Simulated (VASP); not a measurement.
# Se (P3_221) in VASP: a series of runs

Runs on Se. Level: PBE. Tasks: equation of state.

Program: VASP 6.6.1. These are calculated values, not measurements. Logs are shortened: lines on timing, memory, paths and dates and some standing lists are left out, and cuts for length are marked.

## Step 1: The undisturbed crystal

The structure is trigonal, space group P3_221 (No. 154). The conventional cell has a = 4.355 Å, b = 4.355 Å, c = 4.949 Å, α = 90.00°, β = 90.00°, γ = 120.00°. Se (site symmetry 2) is surrounded by 2 Se at 2.32 Å.

## Step 2: Equation of state, PBE, 26.29 Å³/atom

The input, INCAR:

```
ADDGRID = False ; ALGO = Normal
EDIFF = 1E-8 ; ENCUT = 900
GGA = PE ; ISIF = 2
ISMEAR = 0 ; LASPH = True
LCHARG = False ; LREAL = False
LWAVE = False ; NELM = 100
PREC = Accurate ; SIGMA = 0.05
```

The input, KPOINTS:

```
k-points
0
Gamma
  10 10 8
```

The input, POSCAR:

```
Se
1.0
    4.3111753759      0.0000000000      0.0000000000
   -2.1555876880      3.7335873957      0.0000000000
    0.0000000000      0.0000000000      4.8994521372
Se
3
Direct
    0.7830000000      0.7830000000      0.5000000000
    0.0000000000      0.2170000000      0.8333333333
    0.2170000000      0.0000000000      0.1666666667
```

Potentials or basis: VASP PAW PBE potentials, release 64 (Se).

Run with:

```bash
> cat potpaw_PBE.64/Se/POTCAR > POTCAR
> mpirun -np 1 vasp_std > vasp.out
```

OUTCAR:

```text
EDIFF = 1E-8
   ENCUT = 900
   GGA = PE
   ISIF = 2
   ISMEAR = 0
   LASPH = True
   LREAL = False
   NELM = 100
   PREC = Accurate

 ion  position               nearest neighbor table
   1  0.783  0.783  0.500-   3 2.30   2 2.30
   2  0.000  0.217  0.833-   1 2.30   3 2.30
   3  0.217  0.000  0.167-   1 2.30   2 2.30

  LATTYP: Found a hexagonal cell.
 ALAT       =     4.3111753759
 C/A-ratio  =     1.1364539157

  Lattice vectors:

 A1 = (   4.3111753759,   0.0000000000,   0.0000000000)
 A2 = (  -2.1555876880,   3.7335873957,   0.0000000000)
 A3 = (   0.0000000000,   0.0000000000,   4.8994521372)

Analysis of symmetry for initial positions (statically):
=====================================================================
 Subroutine PRICEL returns:
 Original cell was already a primitive cell.

 Routine SETGRP: Setting up the symmetry group for a
 hexagonal supercell.

 Subroutine GETGRP returns: Found  6 space group operations
 (whereof  2 operations were pure point group operations)
 out of a pool of 24 trial point group operations.

The static configuration has the point symmetry C_2 .
 The point group associated with its full space group is D_3 .

Analysis of symmetry for dynamics (positions and initial velocities):
=====================================================================
 Subroutine PRICEL returns:
 Original cell was already a primitive cell.

 Routine SETGRP: Setting up the symmetry group for a
 hexagonal supercell.

 Subroutine GETGRP returns: Found  6 space group operations
 (whereof  2 operations were pure point group operations)
 out of a pool of 24 trial point group operations.

The dynamic configuration has the point symmetry C_2 .
 The point group associated with its full space group is D_3 .

 Subroutine INISYM returns: Found  6 space group operations
 (whereof  2 operations are pure point group operations),
 and found     1 'primitive' translations

----------------------------------------------------------------------------------------

                                     Primitive cell

  volume of cell :      78.8623

  direct lattice vectors                    reciprocal lattice vectors
     4.311175376  0.000000000  0.000000000     0.231955305  0.133919458  0.000000000
    -2.155587688  3.733587396  0.000000000     0.000000000  0.267838916  0.000000000
     0.000000000  0.000000000  4.899452137     0.000000000  0.000000000  0.204104453

  length of vectors
[... 77 lines left out ...]
   ICHARG =      2    charge: 1-file 2-atom 10-const
   ISPIN  =      1    spin polarized calculation?
   LNONCOLLINEAR =      F non collinear calculations
   LSORBIT =      F    spin-orbit coupling
   LASPH  =      T    aspherical Exc in radial PAW
   ENCUT  =  900.0 eV  66.15 Ry    8.13 a.u.  10.55 10.55 11.98*2*pi/ulx,y,z
   NELM   =    100;   NELMIN=  2; NELMDL= -5     # of ELM steps
   EDIFF  = 0.1E-07   stopping-criterion for ELM
   LREAL  =      F    real-space projection
   EDIFFG = 0.1E-06   stopping-criterion for IOM
   NSW    =      0    number of steps for IOM
   IBRION =     -1    ionic relax: 0-MD 1-quasi-New 2-CG
[... 14 lines left out ...]
     AMIX     =   0.40;   BMIX     =  1.00
     AMIX_MAG =   1.60;   BMIX_MAG =  1.00
  volume/ion in A,a.u.               =      26.29       177.40
  Fermi-wavevector in a.u.,A,eV,Ry     =   1.000482  1.890636 13.618937  1.000964
  Thomas-Fermi vector in A             =   2.132841
   LORBIT       =      0    0 simple, 1 ext, 2 COOP (PROOUT), +10 PAW based schemes
   GGA     = PE    functional components
[... 5 lines left out ...]
 non-spin polarized calculation
 Gauss-broadening in eV      SIGMA  =   0.05
  energy-cutoff  :      900.00
  volume of cell :       78.86
 maximum number of plane-waves:      4874
   NGX = 21   NGY = 21   NGZ = 23

 number of electron      17.9999999 magnetization

 Free energy of the ion-electron system (eV)
  ---------------------------------------------------
  ext. energy  EPLUGINS =         0.00000000
  ---------------------------------------------------
  free energy    TOTEN  =       -10.26764073 eV

  energy without entropy =      -10.26764073  energy(sigma->0) =      -10.26764073

 E-fermi :   3.3653     XC(G=0):  -8.9650

 val. band max:        3.0966078110   @ k =   0.5000   0.0000   0.5000
 cond. band min:       4.1942571776   @ k =   0.3000   0.3000   0.5000
 fundamental gap:      1.0976493666
 Fermi energy:         3.3652799514

 k-point     1 :       0.0000    0.0000    0.0000
  band No.  band energies     occupation
      1     -13.3401      2.00000
      2      -8.8552      2.00000
      3      -8.8552      2.00000
      4      -1.0024      2.00000
      5      -1.0024      2.00000
      6      -0.8628      2.00000
      7       0.7616      2.00000
      8       0.7616      2.00000
      9       2.6291      2.00000
     10       5.1810      0.00000
     11       5.1810      0.00000
     12       5.5339      0.00000
     13       9.1503      0.00000
[... 354 lines left out ...]
  band No.  band energies     occupation
      1     -12.8097      2.00000
      2      -9.7978      2.00000
      3      -8.3551      2.00000
      4      -2.4549      2.00000
      5      -2.1528      2.00000
      6      -0.5934      2.00000
      7       0.2285      2.00000
      8       1.1424      2.00000
      9       1.9867      2.00000
     10       5.1925      0.00000
     11       5.7019      0.00000
     12       7.3706      0.00000
     13       8.6888      0.00000

 [... further k-points ...]

------------------------ aborting loop because EDIFF is reached ----------------------------------------

  FORCE on cell =-STRESS in cart. coord.  units (eV):
  Direction    XX          YY          ZZ          XY          YZ          ZX
  --------------------------------------------------------------------------------------
  -------------------------------------------------------------------------------------
  Total        3.2340851      3.2340851      5.3489273     -0.0000000      0.0000000      0.0000000
  in kB       65.7041041     65.7041041    108.6695197     -0.0000000      0.0000000      0.0000000
  external PRESSURE =      80.0259093 kB  Pullay stress =       0.0000000 kB

 VOLUME and BASIS-vectors are now :
 -----------------------------------------------------------------------------
  energy-cutoff  :      900.00
  volume of cell :       78.86
      direct lattice vectors                 reciprocal lattice vectors
     4.311175376  0.000000000  0.000000000     0.231955305  0.133919458  0.000000000
    -2.155587688  3.733587396  0.000000000     0.000000000  0.267838916  0.000000000
     0.000000000  0.000000000  4.899452137     0.000000000  0.000000000  0.204104453

 POSITION                                       TOTAL-FORCE (eV/Angst)
 -----------------------------------------------------------------------------------
      1.68783      2.92340      2.44973        -0.792239     -1.372197      0.000000
     -0.46776      0.81019      4.08288        -0.792239      1.372197      0.000000
      0.93553      0.00000      0.81658         1.584477     -0.000000     -0.000000
 -----------------------------------------------------------------------------------
    total drift:                               -0.000000      0.000000      0.000000

  FREE ENERGIE OF THE ION-ELECTRON SYSTEM (eV)
  ---------------------------------------------------
  free  energy   TOTEN  =       -10.2676407314 eV

  energy  without entropy=      -10.2676407314  energy(sigma->0) =      -10.26764073
```

stdout:

```text
POSCAR found type information on POSCAR Se
 POSCAR found :  1 types and       3 ions
 scaLAPACK will be used
 LDA part: xc-table for (Slater+PW92), standard interpolation
 POSCAR, INCAR and KPOINTS ok, starting setup
 FFT: planning ... GRIDC
 FFT: planning ... GRID_SOFT
 FFT: planning ... GRID
 WAVECAR not read
 entering main loop
```

Run time: 94 s. Hardware: 1 thread of Intel Xeon 6975P-C (Granite Rapids), shared host; peak memory 0.39 GiB.

Results:

```
Free energy            : -10.2676 eV
Pressure               : 8.0 GPa
Largest force          : 1.584 eV/Å
Band gap on the k mesh : 1.10 eV, indirect (least direct gap 1.29 eV)
```

Caveat: forces of over 1 eV/Å show positions far from the minimum, so gaps and moduli don't describe the material at rest.

## Step 3: Equation of state, PBE, 27.91 Å³/atom

INCAR is that of step 2.

KPOINTS is that of step 2.

The input, POSCAR:

```
Se
1.0
    4.3982932996      0.0000000000      0.0000000000
   -2.1991466498      3.8090337307      0.0000000000
    0.0000000000      0.0000000000      4.9984576426
Se
3
Direct
    0.7830000000      0.7830000000      0.5000000000
    0.0000000000      0.2170000000      0.8333333333
    0.2170000000      0.0000000000      0.1666666667
```

Potentials or basis: VASP PAW PBE potentials, release 64 (Se).

Run with:

```bash
> cat potpaw_PBE.64/Se/POTCAR > POTCAR
> mpirun -np 1 vasp_std > vasp.out
```

It took 1.7 min on 1 thread of Intel Xeon 6975P-C (Granite Rapids), shared host; peak memory 0.44 GiB.

It converged, with:

```yaml
Free_energy: -10.4429 eV
Pressure: 3.7 GPa
Largest_force: 0.828 eV/Å
Band_gap_on_the_k_mesh: 1.04 eV, indirect (least direct gap 1.23 eV)
```

## Step 4: Equation of state, PBE, 26.29 Å³/atom

INCAR: that of step 3 with these lines changed.

```diff
@@ -1,3 +1,3 @@
 ADDGRID = False ; ALGO = Normal
-EDIFF = 1E-8 ; ENCUT = 900
+EDIFF = 1E-6 ; ENCUT = 250
 GGA = PE ; ISIF = 2
```

The input, KPOINTS:

```
k-points
0
Gamma
  2 2 1
```

The input, POSCAR:

```
Se
1.0
    4.3111753759      0.0000000000      0.0000000000
   -2.1555876880      3.7335873957      0.0000000000
    0.0000000000      0.0000000000      4.8994521372
Se
3
Direct
    0.7830000000      0.7830000000      0.5000000000
    0.0000000000      0.2170000000      0.8333333333
    0.2170000000      0.0000000000      0.1666666667
```

Run with:

```bash
> cat potpaw_PBE.64/Se/POTCAR > POTCAR
> mpirun -np 1 vasp_std > vasp.out
```

Run time: 2.6 s. Hardware: 1 thread of Intel Xeon 6975P-C (Granite Rapids), shared host; peak memory 0.13 GiB.

The run converged, but some of its settings lie outside the range that counts as converged, so its numbers aren't taken as properties of the crystal.

Results:

- Free energy: -11.3911 eV
- Pressure: 4.7 GPa
- Largest force: 0.252 eV/Å
- Band gap on the k mesh: 2.57 eV, indirect (least direct gap 2.58 eV)

Caveat: the k mesh is coarse (spacing up to 1.28 Å⁻¹), so the values aren't converged; the cutoff is under 1.25 times the usual one of these potentials, so pressure, stress and relaxed cells hold a basis-set (Pulay) error; an odd mesh through Γ misses points on the zone boundary, where band edges often lie.

## Step 5: Equation of state, PBE, 27.91 Å³/atom

INCAR is that of step 4.

KPOINTS is that of step 4.

The input, POSCAR:

```
Se
1.0
    4.3982932996      0.0000000000      0.0000000000
   -2.1991466498      3.8090337307      0.0000000000
    0.0000000000      0.0000000000      4.9984576426
Se
3
Direct
    0.7830000000      0.7830000000      0.5000000000
    0.0000000000      0.2170000000      0.8333333333
    0.2170000000      0.0000000000      0.1666666667
```

Run with:

```bash
> cat potpaw_PBE.64/Se/POTCAR > POTCAR
> mpirun -np 1 vasp_std > vasp.out
```

Wall time 2.6 s (1 thread of Intel Xeon 6975P-C (Granite Rapids), shared host); peak memory 0.13 GiB.

These settings aren't checked as converged: the numbers below hold their error.

Results:

- Free energy: -11.4806 eV
- Pressure: 0.9 GPa
- Largest force: 0.877 eV/Å
- Band gap on the k mesh: 2.41 eV, direct

Caveat: the k mesh is coarse (spacing up to 1.26 Å⁻¹), so the values aren't converged; the cutoff is under 1.25 times the usual one of these potentials, so pressure, stress and relaxed cells hold a basis-set (Pulay) error; an odd mesh through Γ misses points on the zone boundary, where band edges often lie.

## Step 6: Equation of state, PBE, 26.29 Å³/atom

INCAR: that of step 5 with these lines changed.

```diff
@@ -1,3 +1,3 @@
 ADDGRID = False ; ALGO = Normal
-EDIFF = 1E-6 ; ENCUT = 250
+EDIFF = 1E-6 ; ENCUT = 300
 GGA = PE ; ISIF = 2
```

KPOINTS is that of step 5.

The input, POSCAR:

```
Se
1.0
    4.3111753759      0.0000000000      0.0000000000
   -2.1555876880      3.7335873957      0.0000000000
    0.0000000000      0.0000000000      4.8994521372
Se
3
Direct
    0.7830000000      0.7830000000      0.5000000000
    0.0000000000      0.2170000000      0.8333333333
    0.2170000000      0.0000000000      0.1666666667
```

Potentials or basis: VASP PAW PBE potentials, release 64 (Se).

Run with:

```bash
> cat potpaw_PBE.64/Se/POTCAR > POTCAR
> mpirun -np 1 vasp_std > vasp.out
```

Run time: 2.7 s. Hardware: 1 thread of Intel Xeon 6975P-C (Granite Rapids), shared host; peak memory 0.13 GiB.

These settings aren't checked as converged: the numbers below hold their error.

What came out:

| Property | Result |
| --- | --- |
| Free energy | -11.3963 eV |
| Pressure | 4.9 GPa |
| Largest force | 0.258 eV/Å |
| Band gap on the k mesh | 2.57 eV, indirect (least direct gap 2.58 eV) |

Caveat: the k mesh is coarse (spacing up to 1.28 Å⁻¹), so the values aren't converged; an odd mesh through Γ misses points on the zone boundary, where band edges often lie.

## Step 7: Equation of state, PBE, 27.91 Å³/atom

INCAR is that of step 6.

KPOINTS is that of step 6.

The input, POSCAR:

```
Se
1.0
    4.3982932996      0.0000000000      0.0000000000
   -2.1991466498      3.8090337307      0.0000000000
    0.0000000000      0.0000000000      4.9984576426
Se
3
Direct
    0.7830000000      0.7830000000      0.5000000000
    0.0000000000      0.2170000000      0.8333333333
    0.2170000000      0.0000000000      0.1666666667
```

Run with:

```bash
> cat potpaw_PBE.64/Se/POTCAR > POTCAR
> mpirun -np 1 vasp_std > vasp.out
```

It took 2.9 s on 1 thread of Intel Xeon 6975P-C (Granite Rapids), shared host; peak memory 0.13 GiB.

These settings aren't checked as converged: the numbers below hold their error.

Results:

```
Free energy            : -11.4848 eV
Pressure               : 1.1 GPa
Largest force          : 0.882 eV/Å
Band gap on the k mesh : 2.41 eV, direct
```

Caveat: the k mesh is coarse (spacing up to 1.26 Å⁻¹), so the values aren't converged; an odd mesh through Γ misses points on the zone boundary, where band edges often lie.

## Step 8: Equation of state, PBE, 26.29 Å³/atom

INCAR: that of step 7 with these lines changed.

```diff
@@ -1,3 +1,3 @@
 ADDGRID = False ; ALGO = Normal
-EDIFF = 1E-6 ; ENCUT = 300
+EDIFF = 1E-6 ; ENCUT = 350
 GGA = PE ; ISIF = 2
```

KPOINTS is that of step 7.

The input, POSCAR:

```
Se
1.0
    4.3111753759      0.0000000000      0.0000000000
   -2.1555876880      3.7335873957      0.0000000000
    0.0000000000      0.0000000000      4.8994521372
Se
3
Direct
    0.7830000000      0.7830000000      0.5000000000
    0.0000000000      0.2170000000      0.8333333333
    0.2170000000      0.0000000000      0.1666666667
```

Run with:

```bash
> cat potpaw_PBE.64/Se/POTCAR > POTCAR
> mpirun -np 1 vasp_std > vasp.out
```

It took 2.9 s on 1 thread of Intel Xeon 6975P-C (Granite Rapids), shared host; peak memory 0.14 GiB.

The run converged, but some of its settings lie outside the range that counts as converged, so its numbers aren't taken as properties of the crystal.

What came out:

```
Free energy            : -11.3971 eV
Pressure               : 4.9 GPa
Largest force          : 0.259 eV/Å
Band gap on the k mesh : 2.57 eV, indirect (least direct gap 2.59 eV)
```

Caveat: the k mesh is coarse (spacing up to 1.28 Å⁻¹), so the values aren't converged; an odd mesh through Γ misses points on the zone boundary, where band edges often lie.

## Step 9: Equation of state, PBE, 27.91 Å³/atom

INCAR is that of step 8.

KPOINTS is that of step 8.

The input, POSCAR:

```
Se
1.0
    4.3982932996      0.0000000000      0.0000000000
   -2.1991466498      3.8090337307      0.0000000000
    0.0000000000      0.0000000000      4.9984576426
Se
3
Direct
    0.7830000000      0.7830000000      0.5000000000
    0.0000000000      0.2170000000      0.8333333333
    0.2170000000      0.0000000000      0.1666666667
```

Potentials or basis: VASP PAW PBE potentials, release 64 (Se).

Run with:

```bash
> cat potpaw_PBE.64/Se/POTCAR > POTCAR
> mpirun -np 1 vasp_std > vasp.out
```

Run time: 3.1 s. Hardware: 1 thread of Intel Xeon 6975P-C (Granite Rapids), shared host; peak memory 0.14 GiB.

The run converged, but some of its settings lie outside the range that counts as converged, so its numbers aren't taken as properties of the crystal.

What came out:

* Free energy: -11.4857 eV
* Pressure: 1.0 GPa
* Largest force: 0.883 eV/Å
* Band gap on the k mesh: 2.41 eV, direct

Caveat: the k mesh is coarse (spacing up to 1.26 Å⁻¹), so the values aren't converged; an odd mesh through Γ misses points on the zone boundary, where band edges often lie.

## Step 10: Equation of state, PBE, 26.29 Å³/atom

INCAR: that of step 9 with these lines changed.

```diff
@@ -1,3 +1,3 @@
 ADDGRID = False ; ALGO = Normal
-EDIFF = 1E-6 ; ENCUT = 350
+EDIFF = 1E-6 ; ENCUT = 400
 GGA = PE ; ISIF = 2
```

KPOINTS is that of step 9.

The input, POSCAR:

```
Se
1.0
    4.3111753759      0.0000000000      0.0000000000
   -2.1555876880      3.7335873957      0.0000000000
    0.0000000000      0.0000000000      4.8994521372
Se
3
Direct
    0.7830000000      0.7830000000      0.5000000000
    0.0000000000      0.2170000000      0.8333333333
    0.2170000000      0.0000000000      0.1666666667
```

Run with:

```bash
> cat potpaw_PBE.64/Se/POTCAR > POTCAR
> mpirun -np 1 vasp_std > vasp.out
```

Wall time 3 s (1 thread of Intel Xeon 6975P-C (Granite Rapids), shared host); peak memory 0.15 GiB.

These settings aren't checked as converged: the numbers below hold their error.

What came out:

| Item | Value |
| --- | --- |
| Free energy | -11.3975 eV |
| Pressure | 4.9 GPa |
| Largest force | 0.259 eV/Å |
| Band gap on the k mesh | 2.57 eV, indirect (least direct gap 2.59 eV) |

Caveat: the k mesh is coarse (spacing up to 1.28 Å⁻¹), so the values aren't converged; an odd mesh through Γ misses points on the zone boundary, where band edges often lie.

## Step 11: Equation of state, PBE, 27.91 Å³/atom

INCAR is that of step 10.

KPOINTS is that of step 10.

The input, POSCAR:

```
Se
1.0
    4.3982932996      0.0000000000      0.0000000000
   -2.1991466498      3.8090337307      0.0000000000
    0.0000000000      0.0000000000      4.9984576426
Se
3
Direct
    0.7830000000      0.7830000000      0.5000000000
    0.0000000000      0.2170000000      0.8333333333
    0.2170000000      0.0000000000      0.1666666667
```

Run with:

```bash
> cat potpaw_PBE.64/Se/POTCAR > POTCAR
> mpirun -np 1 vasp_std > vasp.out
```

It took 3.6 s on 1 thread of Intel Xeon 6975P-C (Granite Rapids), shared host; peak memory 0.16 GiB.

These settings aren't checked as converged: the numbers below hold their error.

What came out:

| Item | Value |
| --- | --- |
| Free energy | -11.4860 eV |
| Pressure | 1.0 GPa |
| Largest force | 0.884 eV/Å |
| Band gap on the k mesh | 2.41 eV, direct |

Caveat: the k mesh is coarse (spacing up to 1.26 Å⁻¹), so the values aren't converged; an odd mesh through Γ misses points on the zone boundary, where band edges often lie.

## Step 12: Equation of state, PBE, 26.29 Å³/atom

INCAR: that of step 11 with these lines changed.

```diff
@@ -1,3 +1,3 @@
 ADDGRID = False ; ALGO = Normal
-EDIFF = 1E-6 ; ENCUT = 400
+EDIFF = 1E-6 ; ENCUT = 500
 GGA = PE ; ISIF = 2
```

KPOINTS is that of step 11.

The input, POSCAR:

```
Se
1.0
    4.3111753759      0.0000000000      0.0000000000
   -2.1555876880      3.7335873957      0.0000000000
    0.0000000000      0.0000000000      4.8994521372
Se
3
Direct
    0.7830000000      0.7830000000      0.5000000000
    0.0000000000      0.2170000000      0.8333333333
    0.2170000000      0.0000000000      0.1666666667
```

Potentials or basis: VASP PAW PBE potentials, release 64 (Se).

Run with:

```bash
> cat potpaw_PBE.64/Se/POTCAR > POTCAR
> mpirun -np 1 vasp_std > vasp.out
```

Run time: 3.4 s. Hardware: 1 thread of Intel Xeon 6975P-C (Granite Rapids), shared host; peak memory 0.17 GiB.

The run converged, but some of its settings lie outside the range that counts as converged, so its numbers aren't taken as properties of the crystal.

Results:

```yaml
Free_energy: -11.3985 eV
Pressure: 4.9 GPa
Largest_force: 0.260 eV/Å
Band_gap_on_the_k_mesh: 2.57 eV, indirect (least direct gap 2.59 eV)
```

Caveat: the k mesh is coarse (spacing up to 1.28 Å⁻¹), so the values aren't converged; an odd mesh through Γ misses points on the zone boundary, where band edges often lie.

(Part 1 of 7 ends here.)
